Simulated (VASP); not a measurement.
# HfS2 (P-3m1) in VASP: notebook

The runs below take HfS2 through single point, with PBEsol, PBE.

All numbers are computed with VASP 6.6.1; they aren't measurements. Logs are shortened: lines on timing, memory, paths and dates and some standing lists are left out, and cuts for length are marked.

## 1. The crystal as given

The structure is trigonal, space group P-3m1 (No. 164). Conventional cell: a = 3.640 Å, b = 3.640 Å, c = 6.056 Å, α = 90.00°, β = 90.00°, γ = 120.00°. Around Hf (site symmetry -3m) lie 6 S at 2.54 Å. S (site symmetry 3m) is surrounded by 3 Hf at 2.54 Å.

The cell is a database's computed one.

## 2. Single point, PBEsol

INCAR

```
SYSTEM = HfS2
PREC = Accurate
ENCUT = 520
EDIFF = 1E-7
ISMEAR = -1
SIGMA = 0.05
LREAL = .FALSE.
LASPH = .TRUE.
NELM = 60
ALGO = Normal
ISIF = 2
LWAVE = .FALSE.
LCHARG = .FALSE.
GGA = PS
NBANDS = 18
```

KPOINTS

```
regular mesh
0
G
  8 8 5
  0 0 0
```

POSCAR

```
HfS2
1.0
    3.6396641800      0.0000000000      0.0000000000
   -1.8198320900      3.1520416411      0.0000000000
    0.0000000000      0.0000000000      6.0555624700
Hf S
1 2
Direct
    0.0000000000      0.0000000000      0.0000000000
    0.3333333333      0.6666666667      0.2360479500
    0.6666666667      0.3333333333      0.7639520500
```

Potentials or basis: VASP PAW PBE potentials, release 64 (Hf_pv, S).

Run with:

```console
$ cat potpaw_PBE.64/Hf_pv/POTCAR potpaw_PBE.64/S/POTCAR > POTCAR
$ mpirun -np 1 vasp_std > vasp.out
```

OUTCAR:

```text
SYSTEM = HfS2
   PREC = Accurate
   ENCUT = 520
   EDIFF = 1E-7
   ISMEAR = -1
   LREAL = .FALSE.
   LASPH = .TRUE.
   NELM = 60
   ISIF = 2
   GGA = PS

 ion  position               nearest neighbor table
   1  0.000  0.000  0.000-   2 2.54   3 2.54   2 2.54   3 2.54   3 2.54   2 2.54
   2  0.333  0.667  0.236-   1 2.54   1 2.54   1 2.54
   3  0.667  0.333  0.764-   1 2.54   1 2.54   1 2.54

  LATTYP: Found a hexagonal cell.
 ALAT       =     3.6396641800
 C/A-ratio  =     1.6637695596

  Lattice vectors:

 A1 = (   3.6396641800,   0.0000000000,   0.0000000000)
 A2 = (  -1.8198320900,   3.1520416411,   0.0000000000)
 A3 = (   0.0000000000,   0.0000000000,   6.0555624700)

Analysis of symmetry for initial positions (statically):
=====================================================================
 Subroutine PRICEL returns:
 Original cell was already a primitive cell.

 Routine SETGRP: Setting up the symmetry group for a
 hexagonal supercell.

 Subroutine GETGRP returns: Found 12 space group operations
 (whereof 12 operations were pure point group operations)
 out of a pool of 24 trial point group operations.

The static configuration has the point symmetry D_3d.

Analysis of symmetry for dynamics (positions and initial velocities):
=====================================================================
 Subroutine PRICEL returns:
 Original cell was already a primitive cell.

 Routine SETGRP: Setting up the symmetry group for a
 hexagonal supercell.

 Subroutine GETGRP returns: Found 12 space group operations
 (whereof 12 operations were pure point group operations)
 out of a pool of 24 trial point group operations.

The dynamic configuration has the point symmetry D_3d.

 Subroutine INISYM returns: Found 12 space group operations
 (whereof 12 operations are pure point group operations),
 and found     1 'primitive' translations

----------------------------------------------------------------------------------------

                                     Primitive cell

  volume of cell :      69.4717

  direct lattice vectors                    reciprocal lattice vectors
     3.639664180  0.000000000  0.000000000     0.274750623  0.158627346  0.000000000
    -1.819832090  3.152041641  0.000000000     0.000000000  0.317254692  0.000000000
     0.000000000  0.000000000  6.055562470     0.000000000  0.000000000  0.165137426

  length of vectors
[... 84 lines left out ...]
   EDIFF  = 0.1E-06   stopping-criterion for ELM
   LREAL  =      F    real-space projection
   EDIFFG = 0.1E-05   stopping-criterion for IOM
   NSW    =      0    number of steps for IOM
   IBRION =     -1    ionic relax: 0-MD 1-quasi-New 2-CG
   NFREE  =      0    steps in history (QN), initial steepest desc. (CG)
   ISIF   =      2    stress and relaxation
   ISYM   =      2    0-nonsym 1-usesym 2-fastsym
   POTIM  = 0.5000    time-step for ionic-motion
   TEBEG  =    0.0;   TEEND  =   0.0 temperature during run
   PSTRESS=    0.0 pullay stress
   NELECT =      22.0000    total number of electrons
   NUPDOWN=      -1.0000    fix difference up-down
   EMIN   =  10.00;   EMAX   =-10.00  energy-range for DOS
   EFERMI =   0.00;   METHOD = LEGACY
   ISMEAR =    -1;   SIGMA  =   0.05  broadening in eV -4-tet -1-fermi 0-gaus
   EFERMI_NEDOS =   21; number of points for ismear=-14 and -15
   IALGO  =     38    algorithm
   IMIX   =      4    mixing-type and parameters
     AMIX     =   0.40;   BMIX     =  1.00
     AMIX_MAG =   1.60;   BMIX_MAG =  1.00
  volume/ion in A,a.u.               =      23.16       156.27
  Fermi-wavevector in a.u.,A,eV,Ry     =   1.115869  2.108686 16.941474  1.245163
  Thomas-Fermi vector in A             =   2.252478
   LORBIT       =      0    0 simple, 1 ext, 2 COOP (PROOUT), +10 PAW based schemes
   GGA     = PS    functional components
   LHFCALC =     F    Hartree Fock is set to
   AEXX    =    0.0000 exact exchange contribution
   IVDW    =     0    specifies the selected vdW correction
   LEPSILON=     F    determine dielectric tensor
   LRPA    =     F    only Hartree local field effects (RPA)
 non-spin polarized calculation
  energy-cutoff  :      520.00
  volume of cell :       69.47
 maximum number of plane-waves:      1894
 NGX is ok and might be reduce to    28
   NGX = 13   NGY = 13   NGZ = 23

 number of electron      21.9999999 magnetization

 Free energy of the ion-electron system (eV)
  ---------------------------------------------------
  ext. energy  EPLUGINS =         0.00000000
  ---------------------------------------------------
  free energy    TOTEN  =       -24.04905117 eV

  energy without entropy =      -24.04905026  energy(sigma->0) =      -24.04905072

 E-fermi :   3.3555     XC(G=0):  -9.6014

 val. band max:        2.7891770313   @ k =   0.1250  -0.0000   0.0000
 cond. band min:       3.9221537022   @ k =   0.5000  -0.0000   0.4000
 fundamental gap:      1.1329766709
 Fermi energy:         3.3554860907

 k-point     1 :       0.0000    0.0000    0.0000
  band No.  band energies     occupation
      1     -27.8521      2.00000
      2     -27.7373      2.00000
      3     -27.7373      2.00000
      4     -10.1956      2.00000
      5      -8.5212      2.00000
      6      -1.8078      2.00000
[... 481 lines left out ...]
      5      -8.6787      2.00000
      6      -1.2882      2.00000
[... 10 lines left out ...]
     17      10.5259      0.00000
     18      10.9870      0.00000

 [... further k-points ...]

------------------------ aborting loop because EDIFF is reached ----------------------------------------

  FORCE on cell =-STRESS in cart. coord.  units (eV):
  Direction    XX          YY          ZZ          XY          YZ          ZX
  --------------------------------------------------------------------------------------
  -------------------------------------------------------------------------------------
  Total       -1.0919817     -1.0919817     -0.3162123      0.0000000      0.0000000     -0.0000000
  in kB      -25.1836212    -25.1836212     -7.2925859      0.0000000      0.0000000     -0.0000000
  external PRESSURE =     -19.2199428 kB  Pullay stress =       0.0000000 kB

 VOLUME and BASIS-vectors are now :
 -----------------------------------------------------------------------------
  energy-cutoff  :      520.00
  volume of cell :       69.47
      direct lattice vectors                 reciprocal lattice vectors
     3.639664180  0.000000000  0.000000000     0.274750623  0.158627346  0.000000000
    -1.819832090  3.152041641  0.000000000     0.000000000  0.317254692  0.000000000
     0.000000000  0.000000000  6.055562470     0.000000000  0.000000000  0.165137426

 POSITION                                       TOTAL-FORCE (eV/Angst)
 -----------------------------------------------------------------------------------
      0.00000      0.00000      0.00000        -0.000000      0.000000     -0.000000
     -0.00000      2.10136      1.42940        -0.000000      0.000000     -0.067160
      1.81983      1.05068      4.62616         0.000000     -0.000000      0.067160
 -----------------------------------------------------------------------------------
    total drift:                                0.000000     -0.000000     -0.000000

  FREE ENERGIE OF THE ION-ELECTRON SYSTEM (eV)
  ---------------------------------------------------
  free  energy   TOTEN  =       -24.0490511745 eV

  energy  without entropy=      -24.0490502633  energy(sigma->0) =      -24.04905072
```

OSZICAR:

```text
N       E                     dE             d eps       ncg     rms          rms(c)
DAV:   1     0.921168970110E+02    0.92117E+02   -0.10773E+04  1440   0.108E+03
DAV:   2    -0.201967185453E+02   -0.11231E+03   -0.10928E+03  1918   0.235E+02
DAV:   3    -0.256868813547E+02   -0.54902E+01   -0.54682E+01  1882   0.448E+01
DAV:   4    -0.257569132551E+02   -0.70032E-01   -0.69979E-01  2006   0.580E+00
DAV:   5    -0.257583254160E+02   -0.14122E-02   -0.14120E-02  1876   0.774E-01    0.503E+01
DAV:   6    -0.241676938711E+02    0.15906E+01   -0.38762E+00  1582   0.950E+00    0.366E+01
DAV:   7    -0.241131843968E+02    0.54509E-01   -0.15721E+00  1696   0.702E+00    0.320E+00
DAV:   8    -0.240516828572E+02    0.61502E-01   -0.27069E-01  1558   0.287E+00    0.182E+00
DAV:   9    -0.240489005777E+02    0.27823E-02   -0.27805E-02  1806   0.973E-01    0.698E-01
DAV:  10    -0.240490071415E+02   -0.10656E-03   -0.30953E-03  1628   0.285E-01    0.345E-01
DAV:  11    -0.240490521178E+02   -0.44976E-04   -0.10708E-04  1884   0.692E-02    0.138E-01
DAV:  12    -0.240490481215E+02    0.39963E-05   -0.32958E-05  1632   0.300E-02    0.173E-02
DAV:  13    -0.240490509115E+02   -0.27900E-05   -0.52459E-06  1838   0.124E-02    0.774E-03
DAV:  14    -0.240490511284E+02   -0.21698E-06   -0.40447E-07  1866   0.331E-03    0.445E-03
DAV:  15    -0.240490511745E+02   -0.46023E-07   -0.68914E-08  1300   0.142E-03
   1 F= -.24049051E+02 E0= -.24049051E+02  d E =-.911222E-06
```

stdout:

```text
POSCAR found type information on POSCAR HfS
 POSCAR found :  2 types and       3 ions
 scaLAPACK will be used
 -----------------------------------------------------------------------------
|                                                                             |
|                                                                             |
|     You enforced a specific xc type in the INCAR file but a different       |
|     I HOPE YOU KNOW WHAT YOU ARE DOING!                                     |
|                                                                             |
 -----------------------------------------------------------------------------

 LDA part: xc-table for (Slater+PW92), standard interpolation
 POSCAR, INCAR and KPOINTS ok, starting setup
 FFT: planning ... GRIDC
 FFT: planning ... GRID_SOFT
 FFT: planning ... GRID
 WAVECAR not read
 entering main loop
```

Run time: 40 s. Hardware: 1 thread of Intel Xeon Platinum 8488C (Sapphire Rapids), shared host; peak memory 0.2 GiB.

What came out:

| Property | Result |
| --- | --- |
| Free energy | -24.0491 eV |
| Pressure | -1.9 GPa |
| Largest force | 0.067 eV/Å |
| Band gap on the k mesh | 1.13 eV, indirect (least direct gap 1.85 eV) |

Forces in eV/Å, atoms in the order of the input:
```
Hf   0.000  0.000  0.000
S    0.000  0.000 -0.067
S    0.000  0.000  0.067
```

Levels at points of the mesh, in eV from the valence-band top:
| k point | band 8 | band 9 | band 10 | band 11 | band 12 | band 13 | band 14 | band 15 |
| --- | --- | --- | --- | --- | --- | --- | --- | --- |
| (0.00, 0.00, 0.00) | -2.75 | -0.07 | -0.03 | -0.03 | 1.96 | 1.96 | 2.63 | 5.36 |
| (0.50, 0.00, 0.00) | -2.44 | -2.41 | -1.77 | -1.24 | 1.26 | 4.01 | 4.01 | 6.29 |

Caveat: the PAW data sets were made with another functional, which shifts forces and pressure a little; spin-orbit coupling is left out, which moves the levels of the heavy elements; an odd mesh through Γ misses points on the zone boundary, where band edges often lie; this functional lacks dispersion, which binds the layers, so the pressure and a relaxed spacing across them are unreliable.

[end of part 1 of 2]
